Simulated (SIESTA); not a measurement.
TiNi:

```
Ni Ti
1.0
     2.88370    0.00000    0.00000
     0.00000    4.10620    0.00000
    -0.64457    0.00000    4.62268
Ni Ti
2 2
Direct
  0.03870 0.75000 0.17480
  0.96130 0.25000 0.82520
  0.58870 0.25000 0.28160
  0.41130 0.75000 0.71840
```

| Item | Value |
| --- | --- |
| Program | SIESTA 5.4.2 |
| Task | single point |
| Functional | PBEsol |
| Potentials or basis | PseudoDojo 0.4 standard (PBEsol files) |
| Basis | DZP (energy shift 0.003 Ry; two zetas on semicore shells) |
| Grid cutoff | 800 Ry |
| Energy shift | 0.003 Ry |
| k mesh | 9 × 7 × 6 |
| Occupations | fermi-dirac, width 0.05 eV |
| Spin | collinear spin, ferromagnetic start |
| Starting moments | [1.0, 1.0, 1.0, 1.0] μB |

On this cell: pressure -6.9 GPa; largest force 0.169 eV/Å; net moment 0.00 μB per cell; band gap on the k mesh none (metal or under the smearing width).

The same run follows on a disturbed copy (atoms moved at random, drawn with an rms of 0.05 Å):

```xyz
4
Lattice="2.8837 0.0000 0.0000 0.0000 4.1062 0.0000 -0.6446 0.0000 4.6227" Properties=species:S:1:pos:R:3 pbc="T T T"
Ni    0.0635    3.1214    0.8029
Ni    2.2285    0.9974    3.8365
Ti    1.4839    1.0058    1.2759
Ti    0.7072    3.0572    3.2803
```

What changes?

The energy (extrapolated to zero smearing) moves by +7.8 meV/atom; pressure -6.5 GPa; largest force 0.575 eV/Å; net moment 0.00 μB per cell; band gap on the k mesh none (metal or under the smearing width).

Forces in eV/Å, atoms in the order of the input:
```
Ni  -0.328 -0.440 -0.173
Ni  -0.099  0.220 -0.182
Ti   0.290  0.202  0.117
Ti   0.136  0.017  0.238
```

Stress tensor (GPa, compression positive):
```
-5.06 -0.04 -1.43
-0.04 -8.15 -0.54
-1.43 -0.54 -6.17
```

Caveats: short orbitals over semicore shells can move pressures by several GPa; the basis of atomic orbitals isn't converged, which shifts pressures, moduli and gaps.

Of two timed runs behind this (PBEsol single point; inputs of 4 atoms), the shorter took 4.2 min of wall time and the longer 4.7 min, on one thread of Arm Neoverse V2. Launch command: `siesta TiNi.fdf > TiNi.out 2>&1`. The hosts were shared with other jobs.
